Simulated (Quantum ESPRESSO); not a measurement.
# HfTc (Pm-3m) in Quantum ESPRESSO: equation of state

Aim: energy against volume of HfTc in PBE, for its equilibrium volume and stiffness.

Program: Quantum ESPRESSO 7.5. These are calculated values, not measurements. Logs are shortened: lines on timing, memory, paths and dates and some standing lists are left out, and cuts for length are marked.

## 1. The structure

It takes space group Pm-3m (No. 221, cubic). Conventional cell: a = 3.270 Å, b = 3.270 Å, c = 3.270 Å, α = 90.00°, β = 90.00°, γ = 90.00°. Hf (site symmetry m-3m) is surrounded by 8 Tc at 2.83 Å. Around Tc (site symmetry m-3m) lie 8 Hf at 2.83 Å.

## 2. Single point, PBE, 16.43 Å³/atom

pw.in

```
&CONTROL
  calculation = 'scf'
  prefix = 'pwscf'
  outdir = './tmp'
  pseudo_dir = './pseudo'
  tprnfor = .true.
  tstress = .true.
  disk_io = 'nowf'
/
&SYSTEM
  ibrav = 0
  nat = 2
  ntyp = 2
  ecutwfc = 60
  nbnd = 21
  occupations = 'smearing'
  smearing = 'fd'
  degauss = 0.00367493
/
&ELECTRONS
  conv_thr = 4d-10
  electron_maxstep = 120
  mixing_beta = 0.5
/
ATOMIC_SPECIES
Hf   178.4900 Hf-sp.oncvpsp.upf
Tc    97.9072 Tc_ONCV_PBE-1.0.oncvpsp.upf
CELL_PARAMETERS angstrom
   3.2032465755    0.0000000000    0.0000000000
   0.0000000000    3.2032465755    0.0000000000
   0.0000000000    0.0000000000    3.2032465755
ATOMIC_POSITIONS crystal
Hf     0.0000000000    0.0000000000    0.0000000000
Tc     0.5000000000    0.5000000000    0.5000000000
K_POINTS automatic
8 8 8 0 0 0
```

Potentials or basis: SSSP 1.3 efficiency PBE.

The run is started by

```
OMP_NUM_THREADS=1 pw.x -in pw.in > pw.out
```

pw.out:

```text
This program is part of the open-source Quantum ESPRESSO suite
     for quantum simulation of materials; please cite
[... 9 lines left out ...]
     --------------------
     sticks:   dense  smooth     PW     G-vecs:    dense   smooth      PW
     Sum         697     697    221                13949    13949    2469

     Using Slab Decomposition

     bravais-lattice index     =            0
     lattice parameter (alat)  =       6.0533  a.u.
     unit-cell volume          =     221.8032 (a.u.)^3
     number of atoms/cell      =            2
     number of atomic types    =            2
     number of electrons       =        27.00
     number of Kohn-Sham states=           21
     kinetic-energy cutoff     =      60.0000  Ry
     charge density cutoff     =     240.0000  Ry
     scf convergence threshold =      4.0E-10
     mixing beta               =       0.5000
     number of iterations used =            8  plain     mixing
     Exchange-correlation= PBE
                           (   1   4   3   4   0   0   0)

     celldm(1)=   6.053259  celldm(2)=   0.000000  celldm(3)=   0.000000
     celldm(4)=   0.000000  celldm(5)=   0.000000  celldm(6)=   0.000000

     crystal axes: (cart. coord. in units of alat)
               a(1) = (   1.000000   0.000000   0.000000 )
               a(2) = (   0.000000   1.000000   0.000000 )
               a(3) = (   0.000000   0.000000   1.000000 )

     reciprocal axes: (cart. coord. in units 2 pi/alat)
               b(1) = (  1.000000  0.000000  0.000000 )
               b(2) = (  0.000000  1.000000  0.000000 )
               b(3) = (  0.000000  0.000000  1.000000 )

     PseudoPot. # 1 for Hf read from file:
     Hf-sp.oncvpsp.upf
     Pseudo is Norm-conserving + core correction, Zval = 12.0
     Generated using ONCVPSP code by D. R. Hamann
     Using radial grid of 1656 points,  8 beta functions with:
                l(1) =   0
                l(2) =   0
                l(3) =   1
                l(4) =   1
                l(5) =   2
                l(6) =   2
                l(7) =   3
                l(8) =   3

     PseudoPot. # 2 for Tc read from file:
     Tc_ONCV_PBE-1.0.oncvpsp.upf
     Pseudo is Norm-conserving, Zval = 15.0
     Generated using ONCVPSP code by D. R. Hamann
     Using radial grid of 1492 points,  6 beta functions with:
                l(1) =   0
                l(2) =   0
                l(3) =   1
                l(4) =   1
                l(5) =   2
                l(6) =   2

     atomic species   valence    mass     pseudopotential
     Hf               12.00   178.49000     Hf( 1.00)
     Tc               15.00    97.90720     Tc( 1.00)

     48 Sym. Ops., with inversion, found

   Cartesian axes

     site n.     atom                  positions (alat units)
         1        Hf     tau(   1) = (   0.0000000   0.0000000   0.0000000  )
         2        Tc     tau(   2) = (   0.5000000   0.5000000   0.5000000  )

     number of k points=    35  Fermi-Dirac smearing, width (Ry)=  0.0037
                       cart. coord. in units 2pi/alat
        k(    1) = (   0.0000000   0.0000000   0.0000000), wk =   0.0039062
        k(    2) = (   0.0000000   0.0000000   0.1250000), wk =   0.0234375
        k(    3) = (   0.0000000   0.0000000   0.2500000), wk =   0.0234375
        k(    4) = (   0.0000000   0.0000000   0.3750000), wk =   0.0234375
        k(    5) = (   0.0000000   0.0000000  -0.5000000), wk =   0.0117188
        k(    6) = (   0.0000000   0.1250000   0.1250000), wk =   0.0468750
[... 27 lines left out ...]
        k(   34) = (   0.3750000  -0.5000000  -0.5000000), wk =   0.0234375
        k(   35) = (  -0.5000000  -0.5000000  -0.5000000), wk =   0.0039062

     Dense  grid:    13949 G-vectors     FFT dimensions: (  30,  30,  30)

     Initial potential from superposition of free atoms

     starting charge      26.9974, renormalised to      27.0000
     Starting wfcs are   20 randomized atomic wfcs +    1 random wfcs

     Self-consistent Calculation

     iteration #  1     ecut=    60.00 Ry     beta= 0.50
     Davidson diagonalization with overlap
     ethr =  1.00E-02,  avg # of iterations =  3.2

     Threshold (ethr) on eigenvalues was too large:
     Diagonalizing with lowered threshold

     Davidson diagonalization with overlap
     ethr =  6.54E-04,  avg # of iterations =  1.1

     total energy              =    -274.07115426 Ry
     estimated scf accuracy    <       0.17510015 Ry

     iteration #  2     ecut=    60.00 Ry     beta= 0.50
     Davidson diagonalization with overlap
     ethr =  6.49E-04,  avg # of iterations =  2.1

     total energy              =    -274.07132013 Ry
     estimated scf accuracy    <       0.55285708 Ry

     iteration #  3     ecut=    60.00 Ry     beta= 0.50
     Davidson diagonalization with overlap
     ethr =  6.49E-04,  avg # of iterations =  1.9

     total energy              =    -274.14425105 Ry
     estimated scf accuracy    <       0.00470739 Ry

     iteration #  4     ecut=    60.00 Ry     beta= 0.50
     Davidson diagonalization with overlap
     ethr =  1.74E-05,  avg # of iterations =  2.2

     total energy              =    -274.14501831 Ry
     estimated scf accuracy    <       0.00034962 Ry

     iteration #  5     ecut=    60.00 Ry     beta= 0.50
     Davidson diagonalization with overlap
     ethr =  1.29E-06,  avg # of iterations =  2.8
[... 8 lines left out ...]
     total energy              =    -274.14510642 Ry
     estimated scf accuracy    <       0.00000074 Ry

     iteration #  7     ecut=    60.00 Ry     beta= 0.50
     Davidson diagonalization with overlap
     ethr =  2.75E-09,  avg # of iterations =  2.6

     total energy              =    -274.14510649 Ry
     estimated scf accuracy    <       0.00000023 Ry

     iteration #  8     ecut=    60.00 Ry     beta= 0.50
     Davidson diagonalization with overlap
     ethr =  8.65E-10,  avg # of iterations =  2.0

     total energy              =    -274.14510654 Ry
     estimated scf accuracy    <       0.00000006 Ry

     iteration #  9     ecut=    60.00 Ry     beta= 0.50
     Davidson diagonalization with overlap
     ethr =  2.25E-10,  avg # of iterations =  2.0

     End of self-consistent calculation

          k = 0.0000 0.0000 0.0000 (  1743 PWs)   bands (ev):

   -46.4407 -41.3156 -18.4855 -18.4855 -18.4855  -9.8657  -9.8657  -9.8657
    12.3686  15.2481  15.2481  19.1829  19.1829  19.1829  22.9767  22.9767
    26.5482  26.5482  26.5482  29.1576  29.1576

          k = 0.0000 0.0000 0.1250 (  1763 PWs)   bands (ev):

   -46.4386 -41.3139 -18.5048 -18.4816 -18.4816  -9.9359  -9.8666  -9.8666
    12.7280  15.4253  15.5301  19.1391  19.1391  19.2970  22.5009  23.1287
    25.2163  25.2163  26.2752  28.2387  30.8373

          k = 0.0000 0.0000 0.2500 (  1763 PWs)   bands (ev):

   -46.4337 -41.3098 -18.5512 -18.4723 -18.4723 -10.1021  -9.8689  -9.8689
    13.7167  15.9397  16.2095  19.0661  19.0661  19.6038  21.3443  23.3397
    23.5188  23.5188  25.6068  26.7464  33.5504

          k = 0.0000 0.0000 0.3750 (  1755 PWs)   bands (ev):

   -46.4288 -41.3056 -18.5971 -18.4630 -18.4630 -10.2635  -9.8712  -9.8712
    15.0676  16.7051  16.7365  19.0527  19.0527  19.9742  20.0196  22.3206
    22.3206  22.8883  24.9012  26.4423  36.1228

          k = 0.0000 0.0000-0.5000 (  1750 PWs)   bands (ev):

   -46.4267 -41.3039 -18.6160 -18.4592 -18.4592 -10.3290  -9.8722  -9.8722
    16.1261  16.5223  17.2517  19.0728  19.0728  19.2599  20.1562  21.8746
    21.8746  22.4621  24.5870  26.7508  35.0441
[... 33 lines left out ...]
   -46.4233 -41.2964 -18.6058 -18.5486 -18.4539 -10.2103 -10.0442  -9.8517
    15.2330  16.1531  17.9843  18.0501  18.7028  19.0584  21.4768  22.1903
    23.2822  24.0938  26.2691  27.3382  32.1322

          k = 0.0000 0.2500-0.5000 (  1724 PWs)   bands (ev):

   -46.4215 -41.2941 -18.6270 -18.5496 -18.4508 -10.2629 -10.0382  -9.8488
    15.6215  15.9363  18.0806  18.2553  18.3464  19.4496  21.6398  21.8420
    23.3247  24.6682  25.8148  26.9404  32.3224

          k = 0.0000 0.3750 0.3750 (  1732 PWs)   bands (ev):

   -46.4195 -41.2899 -18.6160 -18.6045 -18.4475 -10.1838 -10.1517  -9.8379
    15.1743  15.6764  17.5699  17.9557  19.3256  19.9450  21.9369  22.9309
    22.9800  25.3465  26.7192  27.1109  31.4634

          k = 0.0000 0.3750-0.5000 (  1732 PWs)   bands (ev):

   -46.4179 -41.2872 -18.6350 -18.6126 -18.4448 -10.2167 -10.1516  -9.8321
    15.1714  15.4335  17.5363  17.5695  19.8740  20.9197  21.6940  22.9600
    23.1718  26.1608  26.5295  26.8199  31.2161

          k = 0.0000-0.5000-0.5000 (  1740 PWs)   bands (ev):

   -46.4164 -41.2843 -18.6384 -18.6384 -18.4423 -10.1976 -10.1976  -9.8252
    14.9978  15.2393  17.3339  17.3339  21.3255  21.7840  21.7840  21.8630
    23.7298  26.6659  26.8040  26.8040  31.0493

          k = 0.1250 0.1250 0.1250 (  1752 PWs)   bands (ev):

   -46.4348 -41.3100 -18.5036 -18.5036 -18.4903  -9.9563  -9.9186  -9.9186
    13.3868  15.9169  15.9169  18.7794  18.7794  19.6857  22.7284  22.7284
    23.0517  25.2052  25.2052  30.6942  30.8263

          k = 0.1250 0.1250 0.2500 (  1749 PWs)   bands (ev):

   -46.4302 -41.3051 -18.5513 -18.4934 -18.4900 -10.0883  -9.9239  -9.9225
    14.2467  16.3307  16.5853  18.5179  18.5637  19.4412  22.0480  22.6437
    23.2015  23.5857  25.3492  28.9744  31.9729

          k = 0.1250 0.1250 0.3750 (  1751 PWs)   bands (ev):

   -46.4256 -41.3002 -18.6006 -18.4876 -18.4832 -10.2343  -9.9263  -9.9110
    15.3330  16.9097  16.9200  18.3028  18.6335  19.1307  21.2654  22.4715
    22.5042  23.7100  25.3210  27.5285  33.2170

          k = 0.1250 0.1250-0.5000 (  1748 PWs)   bands (ev):

   -46.4237 -41.2982 -18.6209 -18.4865 -18.4790 -10.2939  -9.9280  -9.9055
    16.0982  16.5856  17.2936  18.0979  18.9526  19.0709  20.9040  22.0913
    22.1236  24.2382  25.2630  27.0094  33.5080

          k = 0.1250 0.2500 0.2500 (  1753 PWs)   bands (ev):
[... 7 lines left out ...]
   -46.4218 -41.2937 -18.6035 -18.5454 -18.4781 -10.2031 -10.0449  -9.9077
    15.5440  16.4677  17.7938  17.8802  18.4296  18.8092  22.0288  22.3673
    23.0340  24.6691  25.5251  28.5666  31.8583

          k = 0.1250 0.2500-0.5000 (  1736 PWs)   bands (ev):

   -46.4200 -41.2913 -18.6254 -18.5455 -18.4749 -10.2565 -10.0401  -9.9032
    15.8706  16.2352  17.7788  17.8559  18.5149  19.3886  21.7927  22.1663
    22.6920  25.6795  25.7595  27.4472  32.2133

          k = 0.1250 0.3750 0.3750 (  1737 PWs)   bands (ev):

   -46.4179 -41.2872 -18.6099 -18.6012 -18.4708 -10.1818 -10.1573  -9.8975
    15.5257  15.9841  17.5222  17.7913  19.2268  19.5472  22.0547  22.7318
    23.2473  25.8310  25.9424  28.5615  31.2464

          k = 0.1250 0.3750-0.5000 (  1730 PWs)   bands (ev):

   -46.4164 -41.2844 -18.6300 -18.6068 -18.4678 -10.2195 -10.1568  -9.8929
    15.4999  15.7650  17.4877  17.5084  19.6926  20.5212  21.7324  22.5476
    23.4534  26.1969  26.9271  27.7187  31.1254

          k = 0.1250-0.5000-0.5000 (  1720 PWs)   bands (ev):

   -46.4148 -41.2816 -18.6320 -18.6320 -18.4648 -10.2043 -10.2043  -9.8885
    15.3489  15.5844  17.3151  17.3151  21.2061  21.2061  21.3397  21.8910
    23.9740  26.6996  27.4829  27.4829  30.7446

          k = 0.2500 0.2500 0.2500 (  1749 PWs)   bands (ev):

   -46.4220 -41.2933 -18.5444 -18.5444 -18.5378 -10.0641 -10.0488 -10.0488
    15.6785  17.4079  17.4079  17.7587  17.8744  17.8744  22.9241  22.9241
    23.9449  23.9449  24.4461  30.8230  32.1432

          k = 0.2500 0.2500 0.3750 (  1733 PWs)   bands (ev):

   -46.4180 -41.2871 -18.5985 -18.5410 -18.5319 -10.1874 -10.0572 -10.0284
    16.1957  16.9970  17.5210  17.7091  18.0052  18.5539  22.5023  22.5554
    23.2994  25.0611  25.8561  30.0075  31.3010

          k = 0.2500 0.2500-0.5000 (  1728 PWs)   bands (ev):

   -46.4164 -41.2846 -18.6215 -18.5416 -18.5268 -10.2414 -10.0607 -10.0159
    16.2397  16.7347  17.5626  17.6525  18.3530  19.2428  21.8673  22.3488
    23.1402  25.8154  27.1517  28.3197  31.8415

          k = 0.2500 0.3750 0.3750 (  1741 PWs)   bands (ev):

   -46.4143 -41.2805 -18.5953 -18.5933 -18.5268 -10.1774 -10.1711 -10.0382
    16.3471  16.7576  17.4525  17.6885  18.6906  18.9095  22.2130  22.2989
    24.1370  25.4770  27.0500  30.3149  30.8009

          k = 0.2500 0.3750-0.5000 (  1738 PWs)   bands (ev):

   -46.4127 -41.2778 -18.6179 -18.5928 -18.5228 -10.2266 -10.1698 -10.0365
    16.2679  16.6191  17.4708  17.5034  19.1120  19.6901  21.6981  22.1626
    24.2929  26.1631  28.3542  28.8184  31.3916

          k = 0.2500-0.5000-0.5000 (  1748 PWs)   bands (ev):

   -46.4112 -41.2750 -18.6164 -18.6164 -18.5187 -10.2206 -10.2206 -10.0385
    16.2397  16.5426  17.3196  17.3196  20.0870  20.0870  21.3743  21.9014
    24.7279  26.7825  28.8963  28.8963  30.0398

          k = 0.3750 0.3750 0.3750 (  1745 PWs)   bands (ev):

   -46.4106 -41.2739 -18.5872 -18.5805 -18.5805 -10.1849 -10.1849 -10.1635
    16.7366  17.4893  17.4893  18.1141  18.4405  18.4405  21.9918  21.9918
    25.4671  25.4671  27.9637  30.3281  31.4433

          k = 0.3750 0.3750-0.5000 (  1740 PWs)   bands (ev):

   -46.4090 -41.2711 -18.6057 -18.5817 -18.5744 -10.2339 -10.1907 -10.1685
    16.8927  17.2022  17.5935  18.1470  18.4749  19.1067  21.5814  21.9003
    25.4941  26.3567  29.1388  29.3505  29.9871

          k = 0.3750-0.5000-0.5000 (  1748 PWs)   bands (ev):

   -46.4075 -41.2684 -18.6006 -18.6006 -18.5721 -10.2370 -10.2370 -10.1845
    17.2010  17.4536  17.4536  17.8208  19.0699  19.0699  21.4093  21.7013
    25.9733  26.8675  28.9017  29.4072  30.3201

          k =-0.5000-0.5000-0.5000 (  1736 PWs)   bands (ev):

   -46.4060 -41.2656 -18.5941 -18.5941 -18.5941 -10.2438 -10.2438 -10.2438
    17.6227  17.6227  17.6227  18.5761  18.5761  18.5761  21.4239  21.4239
    26.9034  26.9034  28.1851  29.3398  31.0181

     the Fermi energy is    19.4633 ev

!    total energy              =    -274.14510655 Ry
     estimated scf accuracy    <          8.6E-11 Ry
     smearing contrib. (-TS)   =      -0.00113767 Ry
     internal energy E=F+TS    =    -274.14396888 Ry

     The total energy is F=E-TS. E is the sum of the following terms:
     one-electron contribution =     -44.29656736 Ry
     hartree contribution      =      37.18911292 Ry
     xc contribution           =     -46.38516327 Ry
     ewald contribution        =    -220.65135117 Ry

     convergence has been achieved in   9 iterations

     Forces acting on atoms (cartesian axes, Ry/au):

     atom    1 type  1   force =     0.00000000    0.00000000    0.00000000
     atom    2 type  2   force =     0.00000000    0.00000000    0.00000000

     Total force =     0.000000     Total SCF correction =     0.000000

     Computing stress (Cartesian axis) and pressure

          total   stress  (Ry/bohr**3)                   (kbar)     P=      120.04
   0.00081600   0.00000000   0.00000000          120.04        0.00        0.00
   0.00000000   0.00081600   0.00000000            0.00      120.04        0.00
   0.00000000   0.00000000   0.00081600            0.00        0.00      120.04

=------------------------------------------------------------------------------=
   JOB DONE.
=------------------------------------------------------------------------------=
```

Run time: 16 s. Hardware: 1 thread of Arm Neoverse V1, shared host; peak memory 0.06 GiB.

Results:

```
Free energy            : -3729.9342 eV
Pressure               : 12.0 GPa
Band gap on the k mesh : none (metal or under the smearing width)
```

## 3. Single point, PBE, 16.78 Å³/atom

pw.in: that of step 2 with these lines changed.

```diff
@@ -28,5 +28,5 @@
 CELL_PARAMETERS angstrom
-   3.2032465755    0.0000000000    0.0000000000
-   0.0000000000    3.2032465755    0.0000000000
-   0.0000000000    0.0000000000    3.2032465755
+   3.2258053932    0.0000000000    0.0000000000
+   0.0000000000    3.2258053932    0.0000000000
+   0.0000000000    0.0000000000    3.2258053932
 ATOMIC_POSITIONS crystal
```

Potentials or basis: SSSP 1.3 efficiency PBE.

The run is started by

```
OMP_NUM_THREADS=1 pw.x -in pw.in > pw.out
```

Run time: 14 s. Hardware: 1 thread of Arm Neoverse V1, shared host; peak memory 0.06 GiB.

Results (log left out):

```yaml
Free_energy: -3729.9764 eV
Pressure: 7.3 GPa
Band_gap_on_the_k_mesh: none (metal or under the smearing width)
```

## 4. Single point, PBE, 17.13 Å³/atom

pw.in: that of step 3 with these lines changed.

```diff
@@ -28,5 +28,5 @@
 CELL_PARAMETERS angstrom
-   3.2258053932    0.0000000000    0.0000000000
-   0.0000000000    3.2258053932    0.0000000000
-   0.0000000000    0.0000000000    3.2258053932
+   3.2480530300    0.0000000000    0.0000000000
+   0.0000000000    3.2480530300    0.0000000000
+   0.0000000000    0.0000000000    3.2480530300
 ATOMIC_POSITIONS crystal
```

The run is started by

```
OMP_NUM_THREADS=1 pw.x -in pw.in > pw.out
```

It took 14 s on 1 thread of Arm Neoverse V1, shared host; peak memory 0.06 GiB.

Results (log left out):

```
Free energy            : -3729.9993 eV
Pressure               : 3.1 GPa
Band gap on the k mesh : none (metal or under the smearing width)
```

(Part 1 of 2 ends here.)
